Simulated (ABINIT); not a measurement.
CSO:

```
CELL_PARAMETERS angstrom
3.29399 1.90179 2.02352
-3.29399 1.90179 2.02352
0.00000 -3.80357 2.02352
ATOMIC_POSITIONS crystal
S 0.54100 0.54100 0.54100
O 0.99149 0.99149 0.99149
C 0.79770 0.79770 0.79770
```

The cell comes from a database or a generator and needn't be the stable form of this composition.

```yaml
Program: ABINIT 10.8.3 (patched build)
Task: relaxation of cell and atoms
Functional: LDA
Potentials_or_basis: JTH PAW LDA v2.0
Cutoff: 626 eV
k_mesh: 5 × 5 × 5
Occupations: fermi-dirac, width 0.05 eV
Spin: no spin polarisation
```

At the start: pressure -2.4 GPa; volume 25.35 Å³/atom.

Q: How do energy, volume and symmetry change on relaxing?

A: Over 17 steps the energy falls by 40.0 meV/atom and the volume is 18.01 Å³/atom (-28.9 %); space group R3m (No. 160, to 0.05 Å).

Step by step:
```tsv
step	energy change (eV)	largest force (eV/Å)	pressure (GPa)	volume (Å³)
1	0.0000	1.2701	-2.36	76.06
2	0.0003	1.7228	0.32	75.51
3	-0.0127	0.1616	-0.79	75.50
4	-0.0140	0.1020	-0.85	75.32
5	-0.0526	0.8596	-1.81	68.06
6	-0.0898	2.1340	-0.42	52.39
7	-0.1037	0.8276	-1.58	58.42
8	-0.1131	0.5069	-1.05	56.58
9	-0.1179	0.0396	0.00	54.46
10	-0.1179	0.0447	-0.04	54.61
11	-0.1183	0.0421	-0.12	54.99
12	-0.1188	0.0301	-0.14	55.12
13	-0.1197	0.0065	-0.12	54.85
14	-0.1200	0.0010	-0.06	54.29
15	-0.1201	0.0024	-0.01	54.05
16	-0.1201	0.0014	0.00	54.03
17	-0.1201	0.0002	0.00	54.04
```

Final structure:
```
CELL_PARAMETERS angstrom
2.88151 1.66364 1.87882
-2.88151 1.66364 1.87882
0.00000 -3.32728 1.87882
ATOMIC_POSITIONS crystal
S 0.52441 0.52441 0.52441
O 0.00615 0.00615 0.00615
C 0.79964 0.79964 0.79964
```

Caveat: the atomic spheres overlap; the volume moved by over 15 %.

A run of the LDA cell relaxation behind this (3 atoms in its input) took 6.2 min of wall time on one thread of Arm Neoverse V1. Launch command: `abinit run.abi > log 2>&1`. The host was shared with other jobs.
